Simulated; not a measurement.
# ZrO2 (P2_1/c): settings compared

The runs below take ZrO2 through band structure, single point, equation of state, with PBE, r2SCAN+rVV10.

Everything below comes from runs of the program. Logs are shortened: lines on timing, memory, paths and dates and some standing lists are left out, and cuts for length are marked.

**What was measured.**

“The Role of Oxygen Vacancies in Phase Transition and the Optical Absorption Properties within Nanocrystalline ZrO2”, 2024, pmc:11173411 quotes, for a bulk crystal of ZrO2: band gap 5.83 eV (direct).

The runs below are set against these values where they give the same quantity.

### Step 1. The structure

The structure is monoclinic, space group P2_1/c (No. 14). The conventional cell has a = 5.149 Å, b = 5.202 Å, c = 5.323 Å, α = 90.00°, β = 99.16°, γ = 90.00°. Zr (site symmetry 1) has 7 O at 2.05 to 2.27 Å as nearest neighbours. O (site symmetry 1) is surrounded by 3 Zr at 2.05 to 2.16 Å. Around O (site symmetry 1) lie 4 Zr at 2.15 to 2.27 Å.

### Step 2. Band structure, PBE

input.yaml reads:

```yaml
crystal:
  lattice:
    - [5.1487, 0.0, 0.0]
    - [0.0, 5.2023, 0.0]
    - [-0.8477618041, 0.0, 5.2551587544]
  atoms:
    - { symbol: Zr, position: [0.2762, 0.4603, 0.709] }
    - { symbol: Zr, position: [0.7238, 0.9603, 0.791] }
    - { symbol: Zr, position: [0.7238, 0.5397, 0.291] }
    - { symbol: Zr, position: [0.2762, 0.0397, 0.209] }
    - { symbol: O, position: [0.0694, 0.1685, 0.8463] }
    - { symbol: O, position: [0.9306, 0.6685, 0.6537] }
    - { symbol: O, position: [0.9306, 0.8315, 0.1537] }
    - { symbol: O, position: [0.0694, 0.3315, 0.3463] }
    - { symbol: O, position: [0.449, 0.7441, 0.9792] }
    - { symbol: O, position: [0.551, 0.2441, 0.5208] }
    - { symbol: O, position: [0.551, 0.2559, 0.0208] }
    - { symbol: O, position: [0.449, 0.7559, 0.4792] }
hamiltonian:
  xc: pbe
  pseudopotentials: { kind: paw, core: small }
kpoints:
  mp_grid: { grid: [5, 5, 5] }
  band_path:
    path:
      - [[0.0, 0.0, 0.0], [0.0, 0.0, 0.5], [-0.433986103, 0.0, 0.5714582014], [-0.5, 0.0, 0.5], [-0.5, 0.5, 0.5], [-0.566013897, 0.5, 0.4285417986], [-0.5, 0.5, 0.0], [-0.5, 0.0, 0.0], [-0.566013897, 0.0, 0.4285417986]]
      - [[-0.433986103, 0.5, 0.5714582014], [0.0, 0.5, 0.5], [0.0, 0.5, 0.0]]
      - [[0.0, 0.0, 0.5], [0.0, 0.5, 0.5]]
    npoints: 10
scf:
  occupations: { method: fermi_dirac, width: 0.05 }
  n_extra_bands: 30
output:
  forces: true
  stress: true
  eigenvalues: true
  fatbands: false
```

Potentials or basis: built-in PAW.

On the command line:

```
$ dft run input.yaml --threads 2 --pin off --max-ram 5120MiB --backend cpu --events-out ev --progress --plain --runs-dir out
```

Output:

```text
Warning: of Zr the run reads no dataset of the core that `hamiltonian.pseudopotentials.core` asks for: this build lists none beside the file that it uses, or the input names that file
Warning: RAYON_NUM_THREADS=2 ignored (pool sized by the plan → 2); use --threads N
scf.n_extra_bands = 30 over 48 filled bands (N_el = 96.0): the run solves 78 bands
Engine: dft, aarch64-unknown-linux-gnu
Pseudopotentials: kind: paw
Pseudopotential: Zr, paw, valence charge 12, recommended cutoff 420 eV (normal), Zr.paw
Pseudopotential: O, paw, valence charge 6, recommended cutoff 420 eV (normal), O.paw
Functional definition: PBE
  parameter kappa = 0.804
  parameter beta = 0.06672455060314922
  exchange = pbe_x(kappa = kappa, mu = beta*pi^2/3)
  correlation = pbe_c(beta = beta)
Crystal: 12 atoms, lattice volume = 140.760 Å³
Basis set: ecut = 420 eV, 2755 PW (Γ), exchange–correlation on 72×72×72 points (8 copies of the dense FFT grid, shifted against one another)
Bands: 78, of which v1, the nominal top of the filled ones, is band 48 counted from 1 (47 counted from 0)
Symmetry: 4 space group operations
Space group: P21/c (ITA 14), of the structure as read, at distance tolerance 5.2e-5 Å
k-points: 39 of 125
Non-local potential: Zr, projectors of the file, l = 0: 3, l = 1: 2, l = 2: 2, l = 3: 2
Non-local potential: O, projectors of the file, l = 0: 2, l = 1: 2, l = 2: 1
PAW form: soft (Blöchl's): semilocal exchange-correlation on the pseudo side does not see the compensation charge
PAW one-centre angular grid: Zr, 590 points (default); XC on 64 Gauss nodes
PAW one-centre angular grid: O, 110 points (default); XC on 64 Gauss nodes
Initial density: superposition of atomic densities (neutral atoms: chi_scale 0, normalization atom), corrected by the library's trained network
Initial wavefunctions: pseudopotential atomic-orbital guess
Functional: x = pbe(κ = 0.804, μ = 0.2195149727645171), c = pbe(β = 0.06672455060314922)
SCF iter   1: F=—  HF=-21296.073938 eV  |F-HF|=—  |Δ(HF+E_count)|=         —  Δρ=3.54e-3  dr2=5.93e-3  ethr=1.77e-3  ⟨swp⟩=5.0  Hψ=12122  notcnv=0  defer=471
preconditioner: auto → Resta (q_TF=auto, 2.560 Å⁻¹)  ε∞=3.2  [insulator: Δε(μ)=3.699 eV  Ē_g=20.001 eV  σ=0.050 eV  W_gap=1.00  n_scr=34 (ndim 8)  ℏωp=29.4 eV  f_vac=0.028  D(μ)=0.00/eV (n_scr^D=0)  ε∞_Penn≈3.2]
SCF iter   2: F=—  HF=-21296.074898 eV  |F-HF|=—  |Δ(HF+E_count)|=   9.59e-4  Δρ=1.84e-3  dr2=1.25e-3  ethr=6.18e-6  ⟨swp⟩=2.1  Hψ=5297  notcnv=0  defer=616
SCF iter   3: F=—  HF=-21296.075725 eV  |F-HF|=—  |Δ(HF+E_count)|=   8.27e-4  Δρ=8.30e-4  dr2=3.24e-4  ethr=1.31e-6  ⟨swp⟩=2.0  Hψ=3095  notcnv=0  defer=616
SCF iter   4: F=—  HF=-21296.076049 eV  |F-HF|=—  |Δ(HF+E_count)|=   3.24e-4  Δρ=9.96e-5  dr2=9.19e-6  ethr=3.37e-7  ⟨swp⟩=2.1  Hψ=3432  notcnv=0  defer=616
SCF iter   5: F=—  HF=-21296.076019 eV  |F-HF|=—  |Δ(HF+E_count)|=   2.96e-5  Δρ=7.06e-5  dr2=5.29e-6  ethr=9.58e-9  ⟨swp⟩=2.0  Hψ=3704  notcnv=0  defer=616
SCF iter   6: F=—  HF=-21296.076019 eV  |F-HF|=—  |Δ(HF+E_count)|=   1.73e-7  Δρ=1.25e-5  dr2=2.00e-7  ethr=5.52e-9  ⟨swp⟩=2.0  Hψ=3200  notcnv=0  defer=616
SCF iter   7: F=-21296.076019 eV  HF=-21296.076019 eV  |F-HF|=1.84e-8  |Δ(HF+E_count)|=   2.22e-7  Δρ=3.22e-6  dr2=1.19e-8  ethr=1.04e-10  ⟨swp⟩=10.3  Hψ=14035  notcnv=0
SCF 1 converged in 7 iterations: F = -21296.076019 eV  dr2 = 1.19e-8
NSCF: frozen V_eff on 113 k-points
SCF converged after 7 iterations
Free energy (F): -21296.076019 eV
Harris-Foulkes:  -21296.076019 eV  (|F-HF|=1.84e-8)
Internal energy: -21296.076019 eV  (E = F + TS)
E sigma→0 (E₀):  -21296.076019 eV
Fermi energy:    12.373437 eV
--- Per-component energies (eV) ---
  E_band       = -362.547905
  E_kinetic    = 2751.792860
  E_local      = -5081.025924  (includes V_loc(G=0)·N_el)
  E_nonlocal   = 685.718371
  E_hartree    = 1706.087217
  E_xc         = -1247.475201
  E_vxc        = -1530.684310  (∫ρ·V_xc dr)
  E_paw        = -13076.002994  (= ΣΔE_a)
  E_vpaw       = -600.546364  (= ΣTr[D̂ρ^β])
  E_aug_tail   = 0.019943  (compensation charges beyond the density's cutoff)
  E_ewald      = -7035.190292
  E_smearing   = -0.000000  (= −TS)
  E_closure    = -0.000000  (closes the sum)
  Σ components = -21296.076019   (vs F -21296.076019, Δ=0.00e0)
--- Forces (eV/Å), atoms counted from 1 ---
  atom   1  Zr     0.00140602    -0.11108040     0.08362001
  atom   2  Zr    -0.00140602    -0.11108040    -0.08362001
  atom   3  Zr    -0.00140602     0.11108040    -0.08362001
  atom   4  Zr     0.00140602     0.11108040     0.08362001
  atom   5  O     -0.04978304     0.01132926    -0.07630374
  atom   6  O      0.04978304     0.01132926     0.07630374
  atom   7  O      0.04978304    -0.01132926     0.07630374
  atom   8  O     -0.04978304    -0.01132926    -0.07630374
  atom   9  O     -0.03213395    -0.11193892    -0.03163978
  atom  10  O      0.03213395    -0.11193892     0.03163978
  atom  11  O      0.03213395     0.11193892     0.03163978
  atom  12  O     -0.03213395     0.11193892    -0.03163978
  max |Σ_I F_I| component: 2.78e-17 eV/Å
--- Stress (GPa, compression-positive) ---
        4.788634       0.000000      -0.341682
        0.000000       5.279189       0.000000
       -0.341683       0.000000       4.679256
  P = ⅓ Tr σ = 4.9157 GPa (49.157 kbar)
--- Band table (eV; the first three rows and the last of 39) ---
  k-point 0: bands = ["-37.0017", "-36.9398", "-36.9315", "-36.9314", "-15.6521", "-15.5924", "-15.5845", "-15.2419", "-15.1592", "-15.1026", "-15.0444", "-15.0121", "-14.9747", "-14.9405", "-14.8989", "-14.8223", "-7.0898", "-6.1141", "-5.9509", "-5.8598", "-5.2915", "-5.2137", "-5.0011", "-4.8969", "5.5040", "5.5081", "5.9611", "6.1083", "6.1112", "6.4594", "7.3044", "7.4624", "7.7360", "7.9303", "7.9831", "8.0420", "8.6404", "8.6847", "8.7334", "8.7794", "8.8886", "9.3322", "9.4251", "9.7110", "9.9315", "10.0267", "10.3110", "10.5254", "14.5626", "14.9054", "15.1821", "15.4521", "15.5348", "15.9325", "16.0276", "16.3364", "16.3863", "16.9143", "16.9967", "17.0581", "17.3380", "17.4907", "17.8531", "18.5934", "18.6126", "18.9238", "19.6630", "19.8510", "20.2801", "22.5849", "22.8683", "22.9813", "23.7951", "23.9917", "24.9402", "25.0579", "25.3289", "25.5348"]
  k-point 1: bands = ["-36.9957", "-36.9450", "-36.9321", "-36.9316", "-15.6152", "-15.5568", "-15.5266", "-15.2839", "-15.2168", "-15.0702", "-15.0409", "-15.0342", "-14.9797", "-14.9390", "-14.9079", "-14.8827", "-6.9322", "-6.0675", "-5.9341", "-5.8376", "-5.3460", "-5.2770", "-5.0876", "-4.9401", "5.5984", "5.6966", "6.0470", "6.2043", "6.3656", "6.5939", "7.1728", "7.4225", "7.5631", "7.8213", "7.9737", "8.1668", "8.3129", "8.5579", "8.6277", "8.9052", "8.9934", "9.1434", "9.3427", "9.7047", "9.8477", "9.9815", "10.1902", "10.3721", "14.6101", "14.9125", "14.9929", "15.4196", "15.7626", "15.9385", "16.2195", "16.3005", "16.5339", "16.6661", "17.0754", "17.4426", "17.4497", "17.6920", "17.8693", "18.5569", "18.5839", "19.0026", "19.4552", "19.8950", "20.1798", "21.6776", "23.0471", "23.2966", "24.0289", "24.0721", "24.7494", "25.3371", "25.5604", "25.6682"]
  k-point 2: bands = ["-36.9799", "-36.9604", "-36.9322", "-36.9319", "-15.5111", "-15.4702", "-15.4078", "-15.3556", "-15.3256", "-15.1522", "-15.0245", "-15.0136", "-15.0030", "-14.9740", "-14.9338", "-14.9275", "-6.5281", "-6.0634", "-5.9593", "-5.8952", "-5.3698", "-5.2662", "-5.2620", "-5.0851", "5.8656", "6.0958", "6.2220", "6.4263", "6.8705", "6.8911", "7.0379", "7.0854", "7.1859", "7.7826", "7.8223", "7.9401", "8.0730", "8.4143", "8.4670", "8.9036", "8.9409", "9.1553", "9.2206", "9.6371", "9.8113", "9.8697", "10.0088", "10.1282", "14.7173", "14.8508", "15.0039", "15.1695", "15.9668", "15.9803", "16.4289", "16.4807", "16.5499", "16.5896", "17.1873", "17.3864", "18.0200", "18.0440", "18.2112", "18.4885", "18.5369", "18.9712", "19.3575", "19.8986", "20.0493", "20.4447", "23.3073", "23.7053", "23.9642", "24.4654", "24.5838", "25.1246", "25.7667", "26.0183"]
  k-point 38: bands = ["-36.9696", "-36.9594", "-36.9393", "-36.9358", "-15.5878", "-15.5535", "-15.4830", "-15.4162", "-15.2151", "-15.1142", "-15.0424", "-15.0050", "-14.9548", "-14.9361", "-14.9039", "-14.8812", "-6.4443", "-6.2139", "-5.9677", "-5.9171", "-5.3697", "-5.3324", "-5.0862", "-5.0659", "6.0468", "6.1978", "6.4123", "6.4356", "6.5725", "6.8077", "6.9650", "7.0047", "7.4112", "7.7593", "7.9036", "8.2054", "8.2597", "8.3301", "8.6784", "8.9135", "8.9827", "9.2421", "9.3224", "9.3428", "9.5983", "9.6595", "9.7722", "9.8914", "14.6853", "14.8129", "15.0787", "15.3109", "15.7694", "15.8214", "15.9561", "16.0881", "16.3284", "16.5328", "17.1031", "17.3699", "17.6807", "17.7585", "18.4175", "18.8831", "19.0946", "19.3148", "19.6704", "19.8735", "20.7280", "21.3726", "21.7371", "22.1465", "23.4530", "23.7066", "24.3761", "24.7588", "26.4463", "26.6465"]
```

Run time: 27 s. Hardware: 2 threads of Arm Neoverse V2, shared host; peak memory 0.77 GiB.

Results:

```
Free energy             : -21296.0760 eV
Pressure                : 4.9 GPa
Largest force           : 0.139 eV/Å
Band gap on the k mesh  : 3.69 eV, indirect (least direct gap 3.75 eV)
Band gap along the path : 3.67 eV, indirect (least direct gap 3.72 eV)
```

Forces in eV/Å, atoms in the order of the input:
```
Zr   0.001 -0.111  0.084
Zr  -0.001 -0.111 -0.084
Zr  -0.001  0.111 -0.084
Zr   0.001  0.111  0.084
O   -0.050  0.011 -0.076
O    0.050  0.011  0.076
O    0.050 -0.011  0.076
O   -0.050 -0.011 -0.076
O   -0.032 -0.112 -0.032
O    0.032 -0.112  0.032
O    0.032  0.112  0.032
O   -0.032  0.112 -0.032
```

Levels at the corners of the path, in eV from the valence-band top:
```csv
point,band 44,band 45,band 46,band 47,band 48,band 49,band 50,band 51,band 52,band 53
Γ,-0.81,-0.59,-0.50,-0.21,0.00,4.04,4.38,4.66,4.93,5.01
Y,-1.03,-0.75,-0.75,-0.46,-0.46,4.26,4.26,4.54,4.54,5.46
H,-1.08,-0.99,-0.72,-0.62,-0.33,3.80,3.96,4.84,4.90,5.03
C,-1.22,-0.93,-0.93,-0.47,-0.47,3.86,3.86,4.90,4.90,5.12
E,-1.20,-1.00,-1.00,-0.69,-0.69,4.10,4.10,4.63,4.63,5.04
M1,-1.25,-0.99,-0.99,-0.67,-0.67,4.11,4.11,4.66,4.66,5.02
A,-1.36,-0.93,-0.93,-0.56,-0.56,4.30,4.30,4.63,4.63,5.40
X,-0.87,-0.71,-0.55,-0.41,-0.07,3.67,4.54,4.58,4.76,5.18
H1,-1.08,-0.99,-0.72,-0.62,-0.33,3.80,3.96,4.84,4.90,5.03
M,-1.25,-0.99,-0.99,-0.67,-0.67,4.11,4.11,4.66,4.66,5.02
D,-0.89,-0.88,-0.88,-0.64,-0.64,4.37,4.37,4.52,4.52,5.19
Z,-1.03,-0.82,-0.82,-0.43,-0.43,4.52,4.52,4.90,4.90,5.26
Y,-1.03,-0.75,-0.75,-0.46,-0.46,4.26,4.26,4.54,4.54,5.46
D,-0.89,-0.88,-0.88,-0.64,-0.64,4.37,4.37,4.52,4.52,5.19
```

Caveat: the pressure holds a Pulay correction of +0.7 GPa for the finite cutoff.

[end of part 1 of 2]
